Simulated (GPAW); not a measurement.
Crystal: YN.

```
Y N
1.0
     0.00000    2.64799    2.64799
     2.64799    0.00000    2.64799
     2.64799    2.64799    0.00000
Y N
1 1
Direct
  0.00000 0.00000 0.00000
  0.75000 0.75000 0.75000
```

The cell comes from a database or a generator and needn't be the stable form of this composition.

Base run:

```yaml
Program: GPAW 26.7.0
Functional: PBE
Potentials_or_basis: GPAW PAW data sets (gpaw-data 1.2.1)
Cutoff: 650 eV
Basis: pw
k_mesh: 7 × 7 × 7
Occupations: fermi-dirac, width 0.05 eV
Spin: no spin polarisation
Hubbard_terms: Y d U = 5.3 eV
```

Its results: band gap on the k mesh 1.57 eV, indirect (least direct gap 2.49 eV); pressure 8.5 GPa.

**Question.** The run is repeated on the same cell with these changes: cutoff from 650 eV to 600 eV; hubbard terms from Y d U = 5.3 eV to none. What comes out?

**Answer.** Band gap on the k mesh 2.12 eV, indirect (least direct gap 2.38 eV); pressure -5.3 GPa.

Caveats: the cutoff is short for stress and forces, so pressures can be off by a GPa or more; an odd mesh through Γ misses points on the zone boundary, where band edges often lie.

Wall-clock times with 2 atoms in the input: PBE single point, 7.8 s on one thread of Intel Xeon 6975P-C (Granite Rapids); PBE+U single point, 9.9 s on one thread of AMD EPYC 7B13 (Zen 3). This isn't a like-for-like benchmark. The hosts were shared with other jobs, which can slow a run.
